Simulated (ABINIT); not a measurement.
Crystal: HgS.

```xyz
2
Lattice="0.0000 2.9259 2.9259 2.9259 0.0000 2.9259 2.9259 2.9259 0.0000" Properties=species:S:1:pos:R:3 pbc="T T T"
Hg    0.0000    0.0000    0.0000
S     4.3888    4.3888    4.3888
```

Measurements of this composition are mostly on another form, of space group No. 152.

Base run:

```yaml
Program: ABINIT 10.8.3 (patched build)
Functional: AM05
Potentials_or_basis: PseudoDojo NC SR PBEsol v0.4.1 standard
Cutoff: 898 eV
k_mesh: 8 × 8 × 8
Occupations: fermi-dirac, width 0.05 eV
Spin: no spin polarisation
```

Its results: band gap on the k mesh none (metal or under the smearing width); pressure 1.2 GPa.

Q: After a change of settings the same cell gave: band gap on the k mesh none (metal or under the smearing width); pressure 4.1 GPa. Which change was it?
A. functional from AM05 to LDA-VWN; potentials or basis from PseudoDojo NC SR PBEsol v0.4.1 standard to JTH PAW LDA v2.0; cutoff from 898 eV to 544 eV; valence electrons from 26 to 18
B. functional from AM05 to LDA-Teter; potentials or basis from PseudoDojo NC SR PBEsol v0.4.1 standard to JTH PAW LDA v2.0; cutoff from 898 eV to 544 eV; valence electrons from 26 to 18
C. functional from AM05 to PW91; potentials or basis from PseudoDojo NC SR PBEsol v0.4.1 standard to PseudoDojo NC SR PBE v0.4.1 standard
D. functional from AM05 to HCTH407; potentials or basis from PseudoDojo NC SR PBEsol v0.4.1 standard to JTH PAW PBE v2.0; cutoff from 898 eV to 544 eV; valence electrons from 26 to 18

A: C.

Caveats: the potentials were made for another functional, which shifts forces and pressure; spin-orbit coupling is left out, which moves the levels of the heavy elements.

Timing: 7 timed runs behind this (inputs of 2 atoms) took 55 s to 2.4 min of wall time each (median 82 s), on one thread of Intel Xeon 6975P-C (Granite Rapids). Among them: LDA-VWN band structure, 55 s; LDA-Teter band structure, 60 s; PBE band structure, 82 s; HCTH407 band structure, 87 s; AM05 band structure, 2.2 min; PW91 band structure, 2.4 min. Launch command: `abinit run.abi > log 2>&1`. The times give a sense of scale, and aren't a controlled comparison. The hosts were shared with other jobs, which can slow a run.
